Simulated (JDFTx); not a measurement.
# HgS (F-43m) in JDFTx: settings compared

Aim: see how the results for HgS move with the level of theory and the settings. Levels: LDA, PBE, PBEsol. Tasks: band structure.

Program: JDFTx 1.7.0 (patched build). These are calculated values, not measurements. Logs are shortened: lines on timing, memory, paths and dates and some standing lists are left out, and cuts for length are marked. The log counts tension as positive stress, the text compression.

## Step 1: The structure

It takes space group F-43m (No. 216, cubic). Conventional cell: a = 5.852 Å, b = 5.852 Å, c = 5.852 Å, α = 90.00°, β = 90.00°, γ = 90.00°. Around Hg (site symmetry -43m) lie 4 S at 2.53 Å. S (site symmetry -43m) is surrounded by 4 Hg at 2.53 Å.

Measurements of this composition are mostly on another form, of space group No. 152.

## Step 2: Band structure, LDA

File bands.in:

```
lattice \
    0.0000000000     2.9258500000     2.9258500000 \
    2.9258500000     0.0000000000     2.9258500000 \
    2.9258500000     2.9258500000     0.0000000000
latt-scale 1.889726124626 1.889726124626 1.889726124626
coords-type Lattice
ion Hg     0.0000000000     0.0000000000     0.0000000000 1
ion S      0.7500000000     0.7500000000     0.7500000000 1

ion-species pseudo/Hg.upf
ion-species pseudo/S.upf
elec-cutoff 30 240
elec-ex-corr lda-PW
elec-smearing Fermi 0.0018374661
elec-n-bands 19
electronic-minimize nIterations 30 energyDiffThreshold 1e-06
davidson-band-ratio 1.3
forces-output-coords Cartesian
include path.kpoints
symmetries none
fix-electron-density run.$VAR

dump-name bands.$VAR
dump End Ecomponents EigStats BandEigs Kpoints Forces
```

File path.kpoints:

```
kpoint +0.0000000000 +0.0000000000 +0.0000000000 0.020000000000
kpoint +0.0714285714 +0.0000000000 +0.0714285714 0.020000000000
kpoint +0.1428571429 +0.0000000000 +0.1428571429 0.020000000000
kpoint +0.2142857143 +0.0000000000 +0.2142857143 0.020000000000
kpoint +0.2857142857 +0.0000000000 +0.2857142857 0.020000000000
kpoint +0.3571428571 +0.0000000000 +0.3571428571 0.020000000000
kpoint +0.4285714286 +0.0000000000 +0.4285714286 0.020000000000
kpoint +0.5000000000 +0.0000000000 +0.5000000000 0.020000000000
kpoint +0.5000000000 +0.0833333333 +0.5833333333 0.020000000000
kpoint +0.5000000000 +0.1666666667 +0.6666666667 0.020000000000
kpoint +0.5000000000 +0.2500000000 +0.7500000000 0.020000000000
kpoint +0.4375000000 +0.3125000000 +0.7500000000 0.020000000000
kpoint +0.3750000000 +0.3750000000 +0.7500000000 0.020000000000
kpoint +0.3281250000 +0.3281250000 +0.6562500000 0.020000000000
kpoint +0.2812500000 +0.2812500000 +0.5625000000 0.020000000000
kpoint +0.2343750000 +0.2343750000 +0.4687500000 0.020000000000
kpoint +0.1875000000 +0.1875000000 +0.3750000000 0.020000000000
kpoint +0.1406250000 +0.1406250000 +0.2812500000 0.020000000000
kpoint +0.0937500000 +0.0937500000 +0.1875000000 0.020000000000
kpoint +0.0468750000 +0.0468750000 +0.0937500000 0.020000000000
kpoint +0.0000000000 +0.0000000000 +0.0000000000 0.020000000000
kpoint +0.0833333333 +0.0833333333 +0.0833333333 0.020000000000
kpoint +0.1666666667 +0.1666666667 +0.1666666667 0.020000000000
kpoint +0.2500000000 +0.2500000000 +0.2500000000 0.020000000000
kpoint +0.3333333333 +0.3333333333 +0.3333333333 0.020000000000
kpoint +0.4166666667 +0.4166666667 +0.4166666667 0.020000000000
kpoint +0.5000000000 +0.5000000000 +0.5000000000 0.020000000000
kpoint +0.5250000000 +0.4500000000 +0.5250000000 0.020000000000
kpoint +0.5500000000 +0.4000000000 +0.5500000000 0.020000000000
kpoint +0.5750000000 +0.3500000000 +0.5750000000 0.020000000000
kpoint +0.6000000000 +0.3000000000 +0.6000000000 0.020000000000
kpoint +0.6250000000 +0.2500000000 +0.6250000000 0.020000000000
kpoint +0.5625000000 +0.2500000000 +0.6875000000 0.020000000000
kpoint +0.5000000000 +0.2500000000 +0.7500000000 0.020000000000
kpoint +0.5000000000 +0.2916666667 +0.7083333333 0.020000000000
kpoint +0.5000000000 +0.3333333333 +0.6666666667 0.020000000000
kpoint +0.5000000000 +0.3750000000 +0.6250000000 0.020000000000
kpoint +0.5000000000 +0.4166666667 +0.5833333333 0.020000000000
kpoint +0.5000000000 +0.4583333333 +0.5416666667 0.020000000000
kpoint +0.5000000000 +0.5000000000 +0.5000000000 0.020000000000
kpoint +0.4791666667 +0.4791666667 +0.5416666667 0.020000000000
kpoint +0.4583333333 +0.4583333333 +0.5833333333 0.020000000000
kpoint +0.4375000000 +0.4375000000 +0.6250000000 0.020000000000
kpoint +0.4166666667 +0.4166666667 +0.6666666667 0.020000000000
kpoint +0.3958333333 +0.3958333333 +0.7083333333 0.020000000000
kpoint +0.3750000000 +0.3750000000 +0.7500000000 0.020000000000
kpoint +0.6250000000 +0.2500000000 +0.6250000000 0.020000000000
kpoint +0.5833333333 +0.1666666667 +0.5833333333 0.020000000000
kpoint +0.5416666667 +0.0833333333 +0.5416666667 0.020000000000
kpoint +0.5000000000 +0.0000000000 +0.5000000000 0.020000000000
```

Potentials or basis: PseudoDojo-SR-LDA-0.4.1-standard.

Run with:

```bash
$ jdftx -c 1 -i bands.in -o bands.out
```

The log of the run:

```text
*************** JDFTx 1.7.0 (patched build) ***************

Input parsed successfully to the following command list (including defaults):
[... the input with its defaults ...]

---------- Initializing the Grid ----------
R =
[            0      5.52906      5.52906  ]
[      5.52906            0      5.52906  ]
[      5.52906      5.52906            0  ]
unit cell volume = 338.051
G =
[  -0.568197   0.568197   0.568197  ]
[   0.568197  -0.568197   0.568197  ]
[   0.568197   0.568197  -0.568197  ]
Minimum fftbox size, Smin = [  56  56  56  ]
Chosen fftbox size, S = [  56  56  56  ]

---------- Initializing tighter grid for wavefunction operations ----------
R =
[            0      5.52906      5.52906  ]
[      5.52906            0      5.52906  ]
[      5.52906      5.52906            0  ]
unit cell volume = 338.051
G =
[  -0.568197   0.568197   0.568197  ]
[   0.568197  -0.568197   0.568197  ]
[   0.568197   0.568197  -0.568197  ]
Minimum fftbox size, Smin = [  40  40  40  ]
Chosen fftbox size, S = [  40  40  40  ]

---------- Exchange Correlation functional ----------
Initalized Slater LDA exchange.
Initalized Perdew-Wang LDA correlation.

---------- Setting up pseudopotentials ----------
Width of ionic core gaussian charges (only for fluid interactions / plotting) set to 0

Reading pseudopotential file 'pseudo/Hg.upf':
  'Hg' pseudopotential, 'SLA  PW   NOGX NOGC' functional
  Generated using ONCVPSP code by D. R. Hamann
  20 valence electrons, 4 orbitals, 7 projectors, 1001 radial grid points, with lMax = 3
    5S    l: 0   occupation:  2.0   eigenvalue: -4.356959
    5P    l: 1   occupation:  6.0   eigenvalue: -2.453404
    5D    l: 2   occupation: 10.0   eigenvalue: -0.370031
    6S    l: 0   occupation:  2.0   eigenvalue: -0.261959
  Core radius for overlap checks: 1.57 bohrs.

Reading pseudopotential file 'pseudo/S.upf':
  'S' pseudopotential, 'SLA  PW   NOGX NOGC' functional
  Generated using ONCVPSP code by D. R. Hamann
  6 valence electrons, 2 orbitals, 6 projectors, 1001 radial grid points, with lMax = 2
    3S    l: 0   occupation:  2.0   eigenvalue: -0.635064
    3P    l: 1   occupation:  4.0   eigenvalue: -0.261175
  Core radius for overlap checks: 1.67 bohrs.

Initialized 2 species with 2 total atoms.

Folded 50 k-points by 1x1x1 to 50 k-points.

---------- Setting up k-points, bands, fillings ----------
No reducable k-points.
Computing the number of bands and number of electrons
Calculating initial fillings.
nElectrons:  26.000000   nBands: 19   nStates: 50

----- Setting up reduced wavefunction bases (one per k-point) -----
average nbasis = 2653.300 , ideal nbasis = 2653.131

---------- Setting up ewald sum ----------
Optimum gaussian width for ewald sums = 2.511201 bohr.
Real space sum over 1331 unit cells with max indices [  5  5  5  ]
Reciprocal space sum over 2197 terms with max indices [  6  6  6  ]

---------- Allocating electronic variables ----------
Reading n from file 'run.n' ... done
Initializing wave functions:  linear combination of atomic orbitals
Note: number of bands (19) exceeds available atomic orbitals (14)

----------- Band structure minimization -------------
Minimization will be done independently for each quantum number.

---- Minimization of quantum number:     0  [ +0.0000000 +0.0000000 +0.0000000 ]  0.040000000 ----
BandDavidson: Iter:   0  Eband: -0.193781479667012
BandDavidson: Iter:   1  Eband: -0.225339324887731  dEband: -3.155785e-02
BandDavidson: Iter:   2  Eband: -0.232492820187035  dEband: -7.153495e-03
BandDavidson: Iter:   3  Eband: -0.234039263382798  dEband: -1.546443e-03
[... 704 lines of inner loops ...]
BandDavidson: Iter:  10  Eband: -0.232937986916443  dEband: -1.412955e-06
BandDavidson: Iter:  11  Eband: -0.232938585539298  dEband: -5.986229e-07
BandDavidson: Converged (dEband<1.000000e-06)
	FillingsUpdate:  mu: +0.297643545  nElectrons: 26.000000
WARNING: these k-points are no uniform mesh, so that mu and the fillings of partly filled bands are only those of these points: take mu from the calculation that made the density or potential.

Dumping 'bands.eigStats' ...
	eMin: -3.916522 at state 1 ( [ +0.071429 +0.000000 +0.071429 ] spin 0 )
	HOMO: +0.295756 at state 20 ( [ +0.000000 +0.000000 +0.000000 ] spin 0 )
	mu  : +0.297644
	LUMO: +0.310011 at state 19 ( [ +0.046875 +0.046875 +0.093750 ] spin 0 )
	eMax: +0.751669 at state 10 ( [ +0.500000 +0.250000 -0.250000 ] spin 0 )
	HOMO-LUMO gap: +0.014256
	Optical gap  : +0.015416 at state 19 ( [ +0.046875 +0.046875 +0.093750 ] spin 0 )
Done!
[note: mu, HOMO and LUMO in a band run belong to the points of the path alone and aren't those of the crystal]
```

It took 25 s on 1 thread of Arm Neoverse V2, shared host; peak memory 0.09 GiB.

Results:

- Band gap along the path: none (metal or under the smearing width)

Levels at the corners of the path, in eV from the Fermi level:
```tsv
point	band 9	band 10	band 11	band 12	band 13	band 14	band 15	band 16	band 17
Γ	-6.27	-6.27	-0.73	-0.06	-0.06	-0.06	5.79	5.79	5.79
X	-6.11	-5.85	-5.01	-2.43	-2.43	3.03	3.14	8.16	9.99
W	-6.34	-5.49	-5.31	-2.95	-2.43	3.66	5.06	6.49	7.55
K	-6.19	-5.64	-5.25	-3.00	-1.97	3.13	4.47	7.79	8.30
Γ	-6.27	-6.27	-0.73	-0.06	-0.06	-0.06	5.79	5.79	5.79
L	-6.20	-5.87	-5.68	-1.05	-1.05	1.35	6.54	6.54	6.62
U	-6.19	-5.64	-5.25	-3.00	-1.97	3.13	4.47	7.79	8.30
W	-6.34	-5.49	-5.31	-2.95	-2.43	3.66	5.06	6.49	7.55
L	-6.20	-5.87	-5.68	-1.05	-1.05	1.35	6.54	6.54	6.62
K	-6.19	-5.64	-5.25	-3.00	-1.97	3.13	4.47	7.79	8.30
U	-6.19	-5.64	-5.25	-3.00	-1.97	3.13	4.47	7.79	8.30
X	-6.11	-5.85	-5.01	-2.43	-2.43	3.03	3.14	8.16	9.99
```

Caveat: spin-orbit coupling is left out, which moves the levels of the heavy elements.

## Step 3: Band structure, PBE

bands.in, as its differences from that of step 2:

```diff
@@ -11,4 +11,4 @@
 ion-species pseudo/S.upf
-elec-cutoff 30 240
-elec-ex-corr lda-PW
+elec-cutoff 33 264
+elec-ex-corr gga-PBE
 elec-smearing Fermi 0.0018374661
```

path.kpoints is that of step 2.

Potentials or basis: PseudoDojo-SR-PBE-0.5-standard.

Run with:

```bash
$ jdftx -c 1 -i bands.in -o bands.out
```

It took 44 s on 1 thread of Arm Neoverse V2, shared host; peak memory 0.11 GiB.

The run converged. Its results:

| Quantity | Value |
| --- | --- |
| Band gap along the path | none (metal or under the smearing width) |

Levels at the corners of the path, in eV from the Fermi level:
```
point  band 9  band 10  band 11  band 12  band 13  band 14  band 15  band 16  band 17
    Γ   -6.24    -6.24    -0.51    -0.06    -0.06    -0.06     5.95     5.95     5.95
    X   -6.08    -5.80    -4.92    -2.39    -2.39     3.17     3.38     8.46    10.19
    W   -6.30    -5.46    -5.21    -2.88    -2.38     3.76     5.25     6.70     7.82
    K   -6.16    -5.60    -5.16    -2.93    -1.94     3.28     4.66     8.07     8.45
    Γ   -6.24    -6.24    -0.51    -0.06    -0.06    -0.06     5.95     5.95     5.95
    L   -6.16    -5.83    -5.57    -1.03    -1.03     1.54     6.69     6.69     6.87
    U   -6.16    -5.60    -5.16    -2.93    -1.94     3.28     4.66     8.07     8.45
    W   -6.30    -5.46    -5.21    -2.88    -2.38     3.76     5.25     6.70     7.82
    L   -6.16    -5.83    -5.57    -1.03    -1.03     1.54     6.69     6.69     6.87
    K   -6.16    -5.60    -5.16    -2.93    -1.94     3.28     4.66     8.07     8.45
    U   -6.16    -5.60    -5.16    -2.93    -1.94     3.28     4.66     8.07     8.45
    X   -6.08    -5.80    -4.92    -2.39    -2.39     3.17     3.38     8.46    10.19
```

Caveat: spin-orbit coupling is left out, which moves the levels of the heavy elements.

## Step 4: Band structure, PBEsol

bands.in, as its differences from that of step 3:

```diff
@@ -1,6 +1,2 @@
-lattice \
-    0.0000000000     2.9258500000     2.9258500000 \
-    2.9258500000     0.0000000000     2.9258500000 \
-    2.9258500000     2.9258500000     0.0000000000
-latt-scale 1.889726124626 1.889726124626 1.889726124626
+lattice Face-Centered Cubic 11.0581103635
 coords-type Lattice
@@ -12,3 +8,3 @@
 elec-cutoff 33 264
-elec-ex-corr gga-PBE
+elec-ex-corr gga-PBEsol
 elec-smearing Fermi 0.0018374661
```

path.kpoints is that of step 3.

Potentials or basis: PseudoDojo-SR-PBEsol-0.4.1-standard.

Run with:

```bash
$ jdftx -c 1 -i bands.in -o bands.out
```

Run time: 44 s. Hardware: 1 thread of Arm Neoverse V2, shared host; peak memory 0.11 GiB.

Results (log left out):

```
Band gap along the path : none (metal or under the smearing width)
```

Levels at the corners of the path, in eV from the Fermi level:
```
point  band 11  band 12  band 13  band 14  band 15  band 16
    Γ    -0.62    -0.06    -0.06    -0.06     5.85     5.85
    X    -4.97    -2.42    -2.42     3.10     3.23     8.29
    W    -5.27    -2.93    -2.42     3.72     5.12     6.57
    K    -5.21    -2.98    -1.97     3.20     4.54     7.90
    Γ    -0.62    -0.06    -0.06    -0.06     5.85     5.85
    L    -5.65    -1.05    -1.05     1.44     6.59     6.59
    U    -5.21    -2.98    -1.97     3.20     4.54     7.90
    W    -5.27    -2.93    -2.42     3.72     5.12     6.57
    L    -5.65    -1.05    -1.05     1.44     6.59     6.59
    K    -5.21    -2.98    -1.97     3.20     4.54     7.90
    U    -5.21    -2.98    -1.97     3.20     4.54     7.90
    X    -4.97    -2.42    -2.42     3.10     3.23     8.29
```

Caveat: spin-orbit coupling is left out, which moves the levels of the heavy elements.
